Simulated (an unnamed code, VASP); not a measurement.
**FeO (Wuestite) in VASP and in the unnamed code**

File INCAR:

```
SYSTEM = FeO
PREC = Accurate
ENCUT = 520
EDIFF = 1E-6
ISMEAR = 0
SIGMA = 0.05
LREAL = .FALSE.
LASPH = .TRUE.
NELM = 60
ALGO = Normal
ISIF = 2
LWAVE = .FALSE.
LCHARG = .FALSE.
GGA = PE
NBANDS = 14
```

File KPOINTS:

```
Automatic mesh
0
G
  14 14 14
  0 0 0
```

POSCAR

```
FeO
1.0
    0.0000000000      2.0721091853      2.0721091853
    2.0721091853      0.0000000000      2.0721091853
    2.0721091853      2.0721091853      0.0000000000
Fe O
1 1
Direct
    0.0000000000      0.0000000000      0.0000000000
    0.5000000000      0.5000000000      0.5000000000
```

Input for the unnamed code:

```yaml
crystal:
  lattice:
    - [0.0, 2.0721091853, 2.0721091853]
    - [2.0721091853, 0.0, 2.0721091853]
    - [2.0721091853, 2.0721091853, 0.0]
  atoms:
    - { symbol: Fe, position: [0.0, 0.0, 0.0] }
    - { symbol: O, position: [0.5, 0.5, 0.5] }
basis:
  ecutwfc: 420
  ecutrho_ratio: 4
kpoints:
  mp_grid: { grid: [14, 14, 14] }
hamiltonian:
  xc: pbe
scf:
  occupations: { method: gaussian, width: 0.05 }
output:
  forces: true
  stress: true
  eigenvalues: true
```

Alike in both runs: task single point; functional PBE; k mesh 14 × 14 × 14; occupations gaussian, width 0.05 eV; no spin polarisation.

```csv
,VASP,unnamed code
version,VASP 6.6.1,unnamed code
potentials or method,"VASP PAW PBE potentials, release 64 (Fe, O)","scalar-relativistic, plane waves, PAW"
plane-wave cutoff (eV),520,420
valence electrons in the cell,14,22
```

```csv
,VASP,unnamed code,unnamed code less VASP
gap on the k mesh at the Fermi level (eV),none,none,-
pressure (GPa),-7.7,-8.6,-0.85
```

A gap of «none» marks a metal or a gap that the smearing closes. The two sets of potentials don't hold the same shells in valence.

Caveats: the run has no spin polarisation; semilocal functionals often make such compounds metallic where correlation or magnetic order opens a gap, which also shifts bond lengths. Spin polarisation is off, so any magnetic state and its effect on volume and gap are missing.

Time and hardware:

- unnamed code: 3.2 s of wall time on 1 thread of an AMD EPYC (Zen 3), started by `dft run input.yaml --threads 1 --pin off --max-ram 2560MiB --backend cpu --events-out ev --progress --plain --runs-dir out`.

Each time is that of a single run on a host shared with other jobs, which can slow it. A time includes anything else that the run computed. The unnamed code was a development build.
